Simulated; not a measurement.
**Fitting the PBEsol energy curve of BeCo**

Symmetry: Pm-3m, No. 221, cubic system. The conventional cell has a = 2.606 Å, b = 2.606 Å, c = 2.606 Å, α = 90.00°, β = 90.00°, γ = 90.00°. Around Co (site symmetry m-3m) lie 8 Be at 2.26 Å. Be (site symmetry m-3m) is surrounded by 8 Co at 2.26 Å.

The cell was scaled at fixed shape and fractions and run with an electronic-structure code, all-electron LAPW, scalar-relativistic; PBEsol, k mesh 10 × 10 × 10 on the cell of 2 atoms, fermi-dirac occupations of 0.05 eV, collinear spin, ferromagnetic start, no spin-orbit coupling. Energies are those that the program minimises, any entropy of the smearing included. For a metal such a mesh isn't converged to the digits shown. The magnetic state is the one that the start led to, which needn't be the lowest.

```tsv
V (Å³/atom)	energy over the lowest row (meV/atom)
8.3180	1.09
8.4950	0.00
8.6720	3.66
8.8490	11.59
9.0260	23.36
9.2029	?
9.3799	56.85
```

Question: Fit the third-order Birch-Murnaghan form, give V0, B0 and B′, and predict the energy left open.

Answer: With y = (V0/V)^(2/3), E = E0 + (9 V0 B0/16) [(y - 1)³ B′ + (y - 1)² (6 - 4y)]. Least squares through the rows shown give V0 = 8.4447 Å³/atom, E0 = -0.20 meV, B0 = 211.6 GPa (1 eV/Å³ = 160.218 GPa) and B′ = 4.17, with a largest miss of 0.00 meV. At V = 9.2029 the form with these constants gives 38.55 meV; the run gave 38.56 meV an atom.

The PBEsol equation of state behind this (2 atoms in its input) took 75 s of wall time on 2 threads of Arm Neoverse V2. The host was shared, and the program was a development build.
